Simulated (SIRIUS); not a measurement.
# MoSe2 under changes of volume

One of the cells (36.446 Å³/atom); the others are scaled copies at fixed shape and fractional positions:

```xyz
6
Lattice="3.3211 0.0000 0.0000 -1.6605 2.8761 0.0000 0.0000 0.0000 22.8938" Properties=species:S:1:pos:R:3 pbc="T T T"
Mo    0.0000    1.9174   19.5047
Mo    1.6605    0.9587    3.3891
Se    1.6605    0.9587   17.8517
Se    0.0000    1.9174    1.7345
Se    1.6605    0.9587   21.1594
Se    0.0000    1.9174    5.0421
```

| Quantity | Value |
| --- | --- |
| Program | SIRIUS 7.12.0 |
| Functional | LDA |
| Potentials or basis | all-electron FP-LAPW |
| Cutoff | 193 eV |
| Basis | apw+lo standard |
| k mesh | 6 × 6 × 1 |
| Occupations | fermi-dirac, width 0.05 eV |
| Spin | no spin polarisation |

```tsv
volume (Å³/atom)	energy over the lowest point (meV/atom)	gap on the mesh (eV)
34.259	2.76	1.34
34.988	0.00	1.31
35.717	4.39	1.29
36.446	?	?
37.175	32.18	1.24
37.904	54.16	1.22
38.633	80.86	1.19
```

Question: What does the run at 36.446 Å³/atom give?

Answer: Energy over the lowest point 15.46 meV/atom; gap on the mesh 1.27 eV.

Worked out: A Birch-Murnaghan fit of order 3 (a polynomial in V^(-2/3)) to the other rows has its minimum at 34.89 Å³/atom with B0 = V·E''(V) = 77 GPa and B' = 4.3 at fixed shape and positions, which overstates the stiffness. It gives 15.38 meV/atom at 36.446 Å³/atom, against the run's 15.46. A straight line through the other rows of the gap, of slope -1.21 eV per unit of ln V, gives 1.26 eV, against the run's 1.27.

Energies are extrapolated to zero smearing.

A mesh can miss the band edges. Spin-orbit coupling on Mo, Se is left out.

Cost: 7 timed runs behind this (LDA equation of state; inputs of 6 atoms) took 6.5 to 9.3 min of wall time each (median 7.7 min), on 2 threads of Arm Neoverse V1. The hosts were shared, so the times are rough.
